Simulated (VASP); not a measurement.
# Zr: band structure with LAK

Crystal: Zr.

```
Zr
1.0
    -1.81000    1.81000    1.81000
     1.81000   -1.81000    1.81000
     1.81000    1.81000   -1.81000
Zr
1
Direct
  0.00000 0.00000 0.00000
```

This isn't the form of Zr at room conditions, which is hcp.

```
Program                : VASP 6.6.1
Task                   : band structure
Functional             : LAK
Potentials or basis    : VASP PAW PBE potentials, release 64 (Zr_sv)
Cutoff                 : 520 eV
k mesh                 : 10 × 10 × 10
Occupations            : fermi-dirac, width 0.05 eV
Spin                   : no spin polarisation
Further INCAR settings : ALGO = Normal; EDIFF = 1e-06
```

```yaml
Pressure: 3.3 GPa
Band_gap_along_the_path: none (metal or under the smearing width)
```

Levels at the corners of the path, in eV from the Fermi level:
| point | band 2 | band 3 | band 4 | band 5 | band 6 | band 7 | band 8 | band 9 | band 10 |
| --- | --- | --- | --- | --- | --- | --- | --- | --- | --- |
| Γ | -27.43 | -27.43 | -27.43 | -5.76 | 1.39 | 1.39 | 1.39 | 3.80 | 3.80 |
| H | -28.06 | -28.06 | -28.06 | -2.73 | -2.73 | 5.77 | 5.77 | 5.77 | 7.70 |
| H | -28.06 | -28.06 | -28.06 | -2.73 | -2.73 | 5.77 | 5.77 | 5.77 | 7.70 |
| N | -28.36 | -27.72 | -27.44 | -2.89 | -0.53 | 1.21 | 3.86 | 4.49 | 6.43 |
| N | -28.36 | -27.72 | -27.44 | -2.89 | -0.53 | 1.21 | 3.86 | 4.49 | 6.43 |
| Γ | -27.43 | -27.43 | -27.43 | -5.76 | 1.39 | 1.39 | 1.39 | 3.80 | 3.80 |
| Γ | -27.43 | -27.43 | -27.43 | -5.76 | 1.39 | 1.39 | 1.39 | 3.80 | 3.80 |
| P | -27.90 | -27.90 | -27.90 | -0.65 | -0.65 | -0.65 | 4.62 | 4.62 | 8.46 |
| P | -27.90 | -27.90 | -27.90 | -0.65 | -0.65 | -0.65 | 4.62 | 4.62 | 8.46 |
| H | -28.06 | -28.06 | -28.06 | -2.73 | -2.73 | 5.77 | 5.77 | 5.77 | 7.70 |
| P | -27.90 | -27.90 | -27.90 | -0.65 | -0.65 | -0.65 | 4.62 | 4.62 | 8.46 |
| N | -28.36 | -27.72 | -27.44 | -2.89 | -0.53 | 1.21 | 3.86 | 4.49 | 6.43 |

Run time: 36 s on 1 thread of Intel(R) Xeon(R) 6975P-C (Granite Rapids), with other jobs on the host, peak memory 0.15 GiB.

Caveat: the PAW data sets were made with another functional, which shifts forces and pressure a little.
